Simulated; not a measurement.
The system is LaGe3Ir.

```
CELL_PARAMETERS angstrom
-2.22362 2.22362 5.05176
2.22362 -2.22362 5.05176
2.22362 2.22362 -5.05176
ATOMIC_POSITIONS crystal
Ir 0.23877 0.23877 0.00000
La 0.57853 0.57853 0.00000
Ge 0.00049 0.00049 0.00000
Ge 0.84263 0.34263 0.50000
Ge 0.34263 0.84263 0.50000
```

The cell is a database's computed one.

| Item | Value |
| --- | --- |
| Program | unnamed code |
| Task | relaxation of cell and atoms |
| Functional | LDA |
| Potentials or basis | built-in PAW |
| Cutoff | 420 eV (not typed: the program's choice for these potentials) |
| k mesh | 8 × 8 × 8 |
| Occupations | fermi-dirac, width 0.05 eV |
| Spin | no spin polarisation |

At the start: volume 19.98 Å³/atom.

How do energy, volume and symmetry change on relaxing?

It ends after 5 steps and the volume is 19.14 Å³/atom (-4.2 %); space group I4mm (No. 107, to 0.05 Å).

Step by step:
```tsv
step	energy change (eV)	largest force (eV/Å)	volume (Å³)
1	0.0000	0.1257	99.91
2	-0.0423	0.1207	93.28
3	-0.0674	0.0202	95.87
4	-0.0676	0.0044	95.70
5	-0.0668	0.0046	95.70
```

Final structure:
```
CELL_PARAMETERS angstrom
-2.19097 2.19097 4.98385
2.19097 -2.19097 4.98385
2.19097 2.19097 -4.98385
ATOMIC_POSITIONS crystal
Ir 0.23807 0.23807 0.00000
La 0.57894 0.57894 0.00000
Ge 0.99960 0.99960 0.00000
Ge 0.84322 0.34322 0.50000
Ge 0.34322 0.84322 0.50000
```

Caveat: the plane-wave basis is chosen anew once the cell has moved, so the energies of steps on either side of that aren't comparable; the PAW data sets come from PBE, with cores solved anew for the run's functional, which leaves a small shift of forces and pressure.

Cost: a run of the LDA cell relaxation behind this (5 atoms in its input) took 2 min of wall time on one thread of Intel Xeon at 2.3 GHz, with a peak memory of 0.55 GiB. Command: `dft run input.yaml --threads 1 --pin off --max-ram 3584MiB --backend cpu --events-out ev --progress --plain --runs-dir out`. The host was shared with other jobs. The program was a development build.
